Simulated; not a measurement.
# Yb: the effect of functional

Yb:

```
Yb
1.0
     3.87990    0.00000    0.00000
    -1.93995    3.36009    0.00000
     0.00000    0.00000    6.38590
Yb
2
Direct
  0.66667 0.33333 0.75000
  0.33333 0.66667 0.25000
```

This isn't the form of Yb at room conditions, which is fcc.

Alike in all runs:

| Item | Value |
| --- | --- |
| Program | unnamed code |
| Task | band structure |
| Potentials or basis | all-electron LAPW, scalar-relativistic |
| Cutoff | 171 eV (chosen from the basis error) |
| Basis error allowed | 0.001 eV/atom |
| k mesh | 8 × 8 × 4 |
| Occupations | fermi-dirac, width 0.05 eV |
| Spin | collinear spin, ferromagnetic start |
| Starting moments | [1.0, 1.0] μB |

```tsv
functional	pressure (GPa)	moment (μB)
PBEsol	-3.3	0.00
LDA	?	?
r2SCAN	-2.4	0.15
```

What does the run with functional LDA give?

Pressure -4.4 GPa; moment 0.00 μB.

Caveats: an open f shell can end in a state above the lowest; the starting moments weren't kept.

Wall times with 2 atoms in the input: LDA band structure, 37 s; PBEsol band structure, 39 s; r2SCAN band structure, 5.6 min. They ran on 2 threads of Arm Neoverse V1. The times give a sense of scale, and aren't a controlled comparison. The hosts were shared with other jobs. The program was a development build.
